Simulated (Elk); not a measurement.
# ZnS (F-43m) in Elk: a series of runs

One crystal, ZnS, is run at these levels: PBE, LDA; tasks: band structure.

All numbers are computed with Elk 11.2.3 (patched build); they aren't measurements. Logs are shortened: lines on timing, memory, paths and dates and some standing lists are left out, and cuts for length are marked.

**Experimental background.**

“Electronic, vibrational, and thermodynamic properties of ZnS (zincblende and rocksalt structure)”, 2009, arxiv:0911.5022 quotes, for a bulk crystal of ZnS at 19 K: band gap 3.85 eV (direct).

How close the calculation comes is told below.

## 1. The structure

The structure is cubic, space group F-43m (No. 216). The conventional cell has a = 5.404 Å, b = 5.404 Å, c = 5.404 Å, α = 90.00°, β = 90.00°, γ = 90.00°. Zn (site symmetry -43m) is surrounded by 4 S at 2.34 Å. S (site symmetry -43m) has 4 Zn at 2.34 Å as nearest neighbours.

## 2. Band structure, PBE

The input, elk.in:

```
tasks
  0
  21

xctype
  20

rgkmax
  8.0

gmaxvr
  14.0

lmaxapw
  9

lmaxo
  8

nrmtscf
  1.5

nempty
  8

epspot
  1e-06

epsengy
  1e-05

maxscl
  120

stype
  3

swidth
  0.001837466

tforce
  .true.

plot1d
  10 80
  0.0 0.0 0.0
  0.5 0.0 0.5
  0.5 0.25 0.75
  0.375 0.375 0.75
  0.0 0.0 0.0
  0.5 0.5 0.5
  0.625 0.25 0.625
  0.5 0.25 0.75
  0.5 0.5 0.5
  0.375 0.375 0.75

sppath
  './'

avec
  0.00000000000 5.10603998874 5.10603998874
  5.10603998874 0.00000000000 5.10603998874
  5.10603998874 5.10603998874 0.00000000000

atoms
  2
  'Zn.in'
  1
  0.7500000000 0.7500000000 0.7500000000   0.000 0.000 0.000
  'S.in'
  1
  0.0000000000 0.0000000000 0.0000000000   0.000 0.000 0.000

ngridk
  9 9 9
```

The input, Zn.in:

```
 'Zn'                                       : spsymb
 'zinc'                                     : spname
  -30.0000                                  : spzn
   119233.3130                              : spmass
  0.365148E-06    2.1600    37.9880    500    : rminsp, rmt, rmaxsp, nrmt
  10                                        : nstsp
   1   0   1   2.00000  T                   : nsp, lsp, ksp, occsp, spcore
   2   0   1   2.00000  T
   2   1   1   2.00000  T
   2   1   2   4.00000  T
   3   0   1   2.00000  T
   3   1   1   2.00000  F
   3   1   2   4.00000  F
   3   2   2   4.00000  F
   3   2   3   6.00000  F
   4   0   1   2.00000  F
   1                                        : apword
    0.1500   0  F                           : apwe0, apwdm, apwve
   0                                        : nlx
   5                                        : nlorb
   0   2                                    : lorbl, lorbord
    0.1500   0  F                           : lorbe0, lorbdm, lorbve
    0.1500   1  F
   1   2                                    : lorbl, lorbord
    0.1500   0  F                           : lorbe0, lorbdm, lorbve
    0.1500   1  F
   2   2                                    : lorbl, lorbord
    0.1500   0  F                           : lorbe0, lorbdm, lorbve
    0.1500   1  F
   1   2                                    : lorbl, lorbord
    0.1500   0  F                           : lorbe0, lorbdm, lorbve
   -3.0221   0  T
   2   2                                    : lorbl, lorbord
    0.1500   0  F                           : lorbe0, lorbdm, lorbve
   -0.3778   0  T
```

The input, S.in:

```
 'S'                                        : spsymb
 'sulphur'                                  : spname
  -16.0000                                  : spzn
   58450.91931                              : spmass
  0.500000E-06    1.9800    35.5775    400    : rminsp, rmt, rmaxsp, nrmt
   7                                        : nstsp
   1   0   1   2.00000  T                   : nsp, lsp, ksp, occsp, spcore
   2   0   1   2.00000  T
   2   1   1   2.00000  T
   2   1   2   4.00000  T
   3   0   1   2.00000  F
   3   1   1   2.00000  F
   3   1   2   2.00000  F
   1                                        : apword
    0.1500   0  F                           : apwe0, apwdm, apwve
   0                                        : nlx
  4    : nlorb
   0   2                                    : lorbl, lorbord
    0.1500   0  F                           : lorbe0, lorbdm, lorbve
    0.1500   1  F
   1   2                                    : lorbl, lorbord
    0.1500   0  F                           : lorbe0, lorbdm, lorbve
    0.1500   1  F
   0   2                                    : lorbl, lorbord
    0.1500   0  F                           : lorbe0, lorbdm, lorbve
   -0.6346   0  T
   2   2
    0.3000   0  F
    0.3000   1  F
```

Potentials or basis: APW+lo.

On the command line:

```console
OMP_NUM_THREADS=2 elk
```

INFO.OUT:

```text
┌─────────────────────────┐
│ Elk code version 11.2.3 │
└─────────────────────────┘

All units are atomic (Hartree, Bohr, etc.)

┌─────────────────────────────────────────────────┐
│ Ground-state run starting from atomic densities │
└─────────────────────────────────────────────────┘

Lattice vectors :
   0.000000000       5.106039989       5.106039989
   5.106039989       0.000000000       5.106039989
   5.106039989       5.106039989       0.000000000

Reciprocal lattice vectors :
 -0.6152698883      0.6152698883      0.6152698883
  0.6152698883     -0.6152698883      0.6152698883
  0.6152698883      0.6152698883     -0.6152698883

Unit cell volume      :    266.2457174
Brillouin zone volume :   0.9316589797

Muffin-tin inner radius fraction :   0.1000000000E-01

Nuclei treated as point charges

Species : 1 (Zn)
 parameters loaded from : Zn.in
 name : zinc
 nuclear charge    :   -30.00000000
 electronic charge :    30.00000000
 atomic mass :    119233.3130
 muffin-tin radius :    2.160000000
 number of radial points in muffin-tin :    749
 inner part over the whole radius :   0.9853798966E-02
 number on inner part of muffin-tin    :    533
 approximate nuclear radius :   0.7484757725E-04
 number of mesh points to nuclear radius :    269
 atomic positions (lattice), magnetic fields (Cartesian) :
  1 :   0.00000000  0.00000000  0.00000000    0.00000000  0.00000000  0.00000000

Species : 2 (S)
 parameters loaded from : S.in
 name : sulphur
 nuclear charge    :   -16.00000000
 electronic charge :    16.00000000
 atomic mass :    58450.91931
 muffin-tin radius :    1.980000000
 number of radial points in muffin-tin :    597
 inner part over the whole radius :   0.9992800666E-02
 number on inner part of muffin-tin    :    421
 approximate nuclear radius :   0.6195814986E-04
 number of mesh points to nuclear radius :    201
 atomic positions (lattice), magnetic fields (Cartesian) :
  1 :   0.25000000  0.25000000  0.25000000    0.00000000  0.00000000  0.00000000

Total number of atoms per unit cell :    2
Total muffin-tin volume :    74.72838587
 ratio of muffin-tin to unit cell volume :   0.2806745085

Spin treatment :
 spin-unpolarised

Number of Bravais lattice symmetries :   48
Number of crystal symmetries         :   24
Crystal has no inversion symmetry
Complex Hermitian eigensolver will be used

k-point grid :      9     9     9
k-point offset :    0.000000000       0.000000000       0.000000000
k-point set is reduced with full crystal symmetry group
Total number of k-points :       55

Muffin-tin radius times maximum |G+k| :    8.000000000
 using average radius
Maximum |G+k| for APW functions       :    3.864734300
Maximum (1/2)|G+k|²                   :    7.468085603
Maximum |G| for potential and density :    14.00000000
Constant for pseudocharge density :    8
 order of it for each species :   15  15
 order of it for pair densities of each species (exact exchange by exxq0 0: 17) :   14  12
Radial integration step length :    1

G-vector grid sizes :     35    35    35
Number of G-vectors :    12339

Maximum angular momentum used for
 APW functions            :    9
 outer part of muffin-tin :    8
 inner part of muffin-tin :    2

Total nuclear charge    :   -46.00000000
Total core charge       :    22.00000000
Total valence charge    :    24.00000000
Total excess charge     :    0.000000000
Total electronic charge :    46.00000000

Effective Wigner radius, rₛ :    1.113812438

Number of empty states         :     16
Total number of valence states :     29
Total number of core states    :     22

Third-order local-orbitals added for an l without core states : T
Total number of local-orbitals :     37

Exchange-correlation functional :     20     0     0
 Perdew-Burke-Ernzerhof, Phys. Rev. Lett. 77, 3865 (1996)
 gradient requirement :    1
 generalised gradient approximation (GGA)

Smearing type :    3
 Fermi-Dirac
Smearing width :   0.1837466000E-02
Effective electronic temperature (K) :    580.2258717

Mixing type :    3
 Broyden mixing, J. Phys. A: Math. Gen. 17, L317 (1984)

Kohn-Sham potential initialised from atomic data

┌──────────────────────────────┐
│ Self-consistent loop started │
└──────────────────────────────┘

┌─────────────────┐
│ Loop number : 1 │
└─────────────────┘

Energies :
 Fermi                       :     0.64421440809314E-01
 sum of occupied eigenvalues :     -1256.6387931253
 electron kinetic            :      2228.5582937984
 core electron kinetic       :      2003.5816361759
 Coulomb                     :     -4327.0790950812
 Coulomb potential           :     -3358.6215649119
 nuclear-nuclear             :     -297.19504267166
 electron-nuclear            :     -4707.3067023380
 Madelung                    :     -2647.7683126252
 xc potential                :     -126.57552201177
 exchange                    :     -95.169732688707
 correlation                 :     -2.0757882968484
 electron entropic           :    -0.38427470944918E-11
 total energy                :     -2195.7663222684

Density of states at Fermi energy :   0.5455817816E-07
 (states/Hartree/unit cell)

Estimated indirect band gap :   0.9063403995E-01
 from k-point 1 to k-point 1
Estimated direct band gap   :   0.9063403995E-01
 at k-point 1

Charges :
 core                        :    22.00000000
 valence                     :    24.00000000
 interstitial                :    3.636412355
 muffin-tins (core leakage)
  species : 1 (Zn)
   atom 1                    :    28.29942932     (  0.3475327183E-03)
  species : 2 (S)
   atom 1                    :    14.06415832     (  0.2998681224E-03)
 total in muffin-tins        :    42.36358765
 total calculated charge     :    45.99941594
 total charge                :    46.00000000
 error                       :   0.5840619697E-03

┌─────────────────┐
│ Loop number : 2 │
└─────────────────┘

Energies :
 Fermi                       :     0.65263034853598E-01
 sum of occupied eigenvalues :     -1256.6320750950
 electron kinetic            :      2228.5125702099
 core electron kinetic       :      2003.5091830801
 Coulomb                     :     -4327.1451166002
 Coulomb potential           :     -3358.5690606957
 nuclear-nuclear             :     -297.19504267166
 electron-nuclear            :     -4707.4901547888
 Madelung                    :     -2647.8605862523
 xc potential                :     -126.57558460912
 exchange                    :     -95.175052156771
 correlation                 :     -2.0758927949581
 electron entropic           :    -0.38424850573826E-11
 total energy                :     -2195.8834913420

Density of states at Fermi energy :   0.5455755506E-07
 (states/Hartree/unit cell)

Estimated indirect band gap :   0.9062429812E-01
 from k-point 1 to k-point 1
Estimated direct band gap   :   0.9062429812E-01
 at k-point 1

Charges :
 core                        :    22.00000000
 valence                     :    24.00000000
 interstitial                :    3.636369329
 muffin-tins (core leakage)
  species : 1 (Zn)
   atom 1                    :    28.30364668     (  0.3471033040E-03)
  species : 2 (S)
   atom 1                    :    14.05998399     (  0.3000342901E-03)
 total in muffin-tins        :    42.36363067
 total calculated charge     :    45.99941612
 total charge                :    46.00000000
 error                       :   0.5838779641E-03

RMS change in Kohn-Sham potential (target) :   0.3191529807     (  0.1000000000E-05)
Absolute change in total energy (target)   :   0.1171690737     (  0.1000000000E-04)

[... 13 loops left out; their totals and residuals stand in TOTENERGY.OUT and RMSDVS.OUT ...]

┌──────────────────┐
│ Loop number : 16 │
└──────────────────┘

Energies :
 Fermi                       :     0.17014160963264
 sum of occupied eigenvalues :     -1253.0839014279
 electron kinetic            :      2230.0258229829
 core electron kinetic       :      2003.2227990795
 Coulomb                     :     -4328.0529620439
 Coulomb potential           :     -3356.7495478186
 nuclear-nuclear             :     -297.19504267166
 electron-nuclear            :     -4711.0580669404
 Madelung                    :     -2649.6781881346
 xc potential                :     -126.36017659218
 exchange                    :     -95.265543032486
 correlation                 :     -2.0790046894074
 electron entropic           :    -0.38482160219968E-11
 total energy                :     -2195.3716867829

Density of states at Fermi energy :   0.5476693596E-07
 (states/Hartree/unit cell)

Estimated indirect band gap :   0.7738987492E-01
 from k-point 1 to k-point 1
Estimated direct band gap   :   0.7738987492E-01
 at k-point 1

Charges :
 core                        :    22.00000000
 valence                     :    24.00000000
 interstitial                :    3.658766078
 muffin-tins (core leakage)
  species : 1 (Zn)
   atom 1                    :    28.46739437     (  0.3350631816E-03)
  species : 2 (S)
   atom 1                    :    13.87383955     (  0.3030010223E-03)
 total in muffin-tins        :    42.34123392
 total calculated charge     :    45.99941735
 total charge                :    46.00000000
 error                       :   0.5826461893E-03

RMS change in Kohn-Sham potential (target) :   0.1938347374E-07 (  0.1000000000E-05)
Absolute change in total energy (target)   :   0.4066624115E-05 (  0.1000000000E-04)

Convergence targets achieved

┌──────────────────┐
│ Loop number : 17 │
└──────────────────┘

Energies :
 Fermi                       :     0.17014159650191
 sum of occupied eigenvalues :     -1253.0839018989
 electron kinetic            :      2230.0258228251
 core electron kinetic       :      2003.2227988417
 Coulomb                     :     -4328.0529621081
 Coulomb potential           :     -3356.7495477031
 nuclear-nuclear             :     -297.19504267166
 electron-nuclear            :     -4711.0580672034
 Madelung                    :     -2649.6781882566
 xc potential                :     -126.36017702091
 exchange                    :     -95.265543040315
 correlation                 :     -2.0790046897043
 electron entropic           :    -0.38482160181147E-11
 total energy                :     -2195.3716870131

Density of states at Fermi energy :   0.5476693622E-07
 (states/Hartree/unit cell)

Estimated indirect band gap :   0.7738987582E-01
 from k-point 1 to k-point 1
Estimated direct band gap   :   0.7738987582E-01
 at k-point 1

Charges :
 core                        :    22.00000000
 valence                     :    24.00000000
 interstitial                :    3.658766083
 muffin-tins (core leakage)
  species : 1 (Zn)
   atom 1                    :    28.46739437     (  0.3350631813E-03)
  species : 2 (S)
   atom 1                    :    13.87383955     (  0.3030010254E-03)
 total in muffin-tins        :    42.34123392
 total calculated charge     :    45.99941735
 total charge                :    46.00000000
 error                       :   0.5826461941E-03

┌──────────────────────────────┐
│ Self-consistent loop stopped │
└──────────────────────────────┘

Warning : core states of species 1 leak from the muffin-tin :   0.3350631813E-03

Warning : core states of species 2 leak from the muffin-tin :   0.3030010254E-03

Wrote STATE.OUT

Warning : forces can be off the total's slope at a low rgkmax or by a GGA

Forces :
 species :    1 (Zn)
  atom :    1
   Hellmann-Feynman          :     0.00000000   -0.00000000   -0.00000000
   IBS                       :    -0.00000000    0.00000000    0.00000000
   total force               :     0.00000000    0.00000000   -0.00000000
   total magnitude           :     0.00000000
 species :    2 (S)
  atom :    1
   Hellmann-Feynman          :     0.00000000    0.00000000   -0.00000000
   IBS                       :    -0.00000000   -0.00000000    0.00000000
   total force               :    -0.00000000    0.00000000    0.00000000
   total magnitude           :     0.00000000
```

Run time: 41 s. Hardware: 2 threads of Arm Neoverse V1, shared host; peak memory 0.09 GiB.

What came out:

```yaml
Free_energy: -59739.1069 eV
Band_gap_on_the_k_mesh: 2.11 eV, direct
Band_gap_along_the_path: 2.11 eV, direct
```

Levels at the corners of the path, in eV from the valence-band top:
```
point  band 10  band 11  band 12  band 13  band 14  band 15
    Γ     0.00     0.00     0.00     2.11     6.37     6.37
    X    -4.56    -2.22    -2.22     3.41     4.07    10.97
    W    -4.59    -2.75    -2.71     5.69     6.02     7.85
    K    -4.62    -3.11    -1.81     4.13     5.95     9.36
    Γ     0.00     0.00     0.00     2.11     6.37     6.37
    L    -5.29    -0.87    -0.87     3.30     6.90     6.90
    U    -4.62    -3.11    -1.81     4.13     5.95     9.36
    W    -4.59    -2.75    -2.71     5.69     6.02     7.85
    L    -5.29    -0.87    -0.87     3.30     6.90     6.90
    K    -4.62    -3.11    -1.81     4.13     5.95     9.36
```

Caveat: some core charge leaks from the spheres.

(Continued in part 2 of 2.)
